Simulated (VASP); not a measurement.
A calculation with VASP 6.6.1 of BCl3 (ASE script, Cartesian positions):

run.py

```python
from ase.calculators.vasp import Vasp
from ase.dft.bandgap import bandgap
from ase.io import read

atoms = read('BCl3.xyz')
calc = Vasp(
    directory='calc',
    xc='pbe',
    pp='PBE',
    setups='recommended',
    prec='Accurate',
    encut=520,
    ediff=1e-07,
    ismear=0,
    sigma=0.1,
    lreal=False,
    lasph=True,
    nelm=80,
    algo='Normal',
    isif=2,
    lwave=False,
    lcharg=False,
    kpts=[5, 5, 4],
    gamma=True,
    nbands=34,
)
atoms.calc = calc

print('energy (eV):', atoms.get_potential_energy())
print('free energy (eV):', atoms.get_potential_energy(force_consistent=True))
print('forces (eV/A):')
print(atoms.get_forces())
print('stress (eV/A^3, Voigt):', atoms.get_stress())
print('Fermi level (eV):', calc.get_fermi_level())
gap, top, bottom = bandgap(calc)
print('band gap (eV):', gap, 'from (spin, k, band)', top, 'to', bottom)
```

BCl3.xyz

```xyz
8
Lattice="6.1400000000 0.0000000000 0.0000000000 -3.0700000000 5.3173959792 0.0000000000 0.0000000000 0.0000000000 6.6030000000" Properties=species:S:1:pos:R:3 pbc="T T T"
Cl     4.0932309994      3.5451078993      4.9522500000
Cl     2.0467689997      3.5451078999      1.6507500000
Cl     4.0935380003      0.0000000005      4.9522500000
Cl    -1.0232309994      1.7722880799      1.6507500000
Cl     1.0232310003      1.7722880793      4.9522500000
Cl    -1.0235380003      5.3173959787      1.6507500000
B      3.0700000003      1.7724653262      4.9522500000
B     -0.0000000003      3.5449306530      1.6507500000
```

Potentials or basis: VASP PAW PBE potentials, release 64 (Cl, B).

The run is started by

```bash
$ python run.py
```

Q: Write the same calculation in another form: native input, structure from a POSCAR.

A: As run:

The input INCAR:

```
SYSTEM = BCl3
PREC = Accurate ; ENCUT = 520
EDIFF = 1E-6 ; ISMEAR = 0
SIGMA = 0.1 ; LREAL = .FALSE.
LASPH = .TRUE. ; NELM = 60
ALGO = Normal ; ISIF = 2
LWAVE = .FALSE. ; LCHARG = .FALSE.
GGA = PE ; NBANDS = 34
```

Contents of KPOINTS:

```
Automatic mesh
0
G
  5 5 4
  0 0 0
```

File POSCAR:

```
BCl3
1.0
    6.1400000000      0.0000000000      0.0000000000
   -3.0700000000      5.3173959792      0.0000000000
    0.0000000000      0.0000000000      6.6030000000
Cl B
6 2
Direct
    0.9999999999      0.6667000000      0.7500000000
    0.6667000000      0.6667000001      0.2500000000
    0.6667000001      0.0000000001      0.7500000000
    0.0000000001      0.3333000000      0.2500000000
    0.3333000000      0.3332999999      0.7500000000
    0.3332999999      0.9999999999      0.2500000000
    0.6666666667      0.3333333333      0.7500000000
    0.3333333333      0.6666666667      0.2500000000
```

Potentials or basis: VASP PAW PBE potentials, release 64 (Cl, B).

Run with:

```console
$ cat potpaw_PBE.64/Cl/POTCAR potpaw_PBE.64/B/POTCAR > POTCAR
$ mpirun -np 1 vasp_std > vasp.out
```

Both were run:

|  | ASE script, Cartesian positions | native input, structure from a POSCAR |
| --- | --- | --- |
| Pressure | -10.7 GPa | -10.7 GPa |
| Largest force | 4.069 eV/Å | 4.070 eV/Å |
| Band gap on the k mesh | 3.26 eV, indirect (least direct gap 3.38 eV) | 3.26 eV, indirect (least direct gap 3.38 eV) |

Keys that steer only the numerical path or the files written may differ.

Caveat: an odd mesh through Γ misses points on the zone boundary, where band edges often lie; this functional lacks dispersion, which binds the layers, so the pressure and a relaxed spacing across them are unreliable; forces of over 1 eV/Å show positions far from the minimum, so gaps and moduli don't describe the material at rest.

Run times: of two timed runs behind this (PBE single point; inputs of 8 atoms), the shorter took 66 s of wall time and the longer 77 s, on one MPI rank of AMD EPYC 9R45 (Zen 5). The hosts were shared, so the times are rough.
